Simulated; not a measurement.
# LuPO4: Quadrupolar parameters

The cell is a COD entry whose atoms were relaxed with PBE, the cell held.

Space group I4_1/amd:1 (No. 141); a = 6.7914, c = 5.9585 Å.

```csv
site,Wyckoff,site symmetry,x,y,z
Lu,4a,-4m2,0.0000,0.5000,0.2500
P,4b,-4m2,0.0000,0.0000,0.5000
O,16h,.m.,0.0000,0.1776,0.3371
```

One atom of each set is listed; the run and its k-mesh use a cell of 12 atoms with edges of 5.65, 5.65, 5.65 Å.

Method: Kohn–Sham DFT, PBE, plane waves and PAW, scalar-relativistic, 420 eV cutoff, Γ-centred 6×6×6 k-points, Fermi–Dirac smearing 0.02 eV.

V_zz is the principal component of the electric field gradient with the largest magnitude, η = (V_xx − V_yy)/V_zz and C_Q = eQV_zz/h.

Lu-175: I = 7/2, Q = 3490 mb; ¹⁷O: I = 5/2, Q = -25.58 mb. Quadrupole moments are those of Pyykkö's year-2017 table.

| site | atoms | first shell | V_zz (10²¹ V/m²) | η | C_Q (MHz) |
| --- | --- | --- | --- | --- | --- |
| Lu | 2 | 8 O at 2.25–2.34 Å | -2.92 | 0.00 | -247 |
| P | 2 | 4 O at 1.55 Å | -0.61 | 0.00 | – |
| O | 8 | 1 P at 1.55 Å, 2 Lu at 2.25–2.34 Å | 9.21 | 0.21 | -5.69 |

An axis of threefold or higher order runs through Lu and P, so V_zz lies along it and η is zero. At O V_zz points along its shortest bond, to P (within 4°).

P has no stable isotope with a ground-state quadrupole moment in the table, so no C_Q is given.

At this cell the PBE pressure is 5 GPa, so with PBE the cell would grow if it were relaxed. Without spin–orbit coupling the gradients at and beside Lu can be off by some per cent, at some sites by more.

Time and hardware: the run behind this (12 atoms in its input) took 55 s on one thread of Arm Neoverse V2. Command: `dft run input.yaml --threads 1 --pin off --max-ram 2560MiB --backend cpu --events-out ev --progress --plain --runs-dir out`. The host was shared with other jobs. The program was a development build.
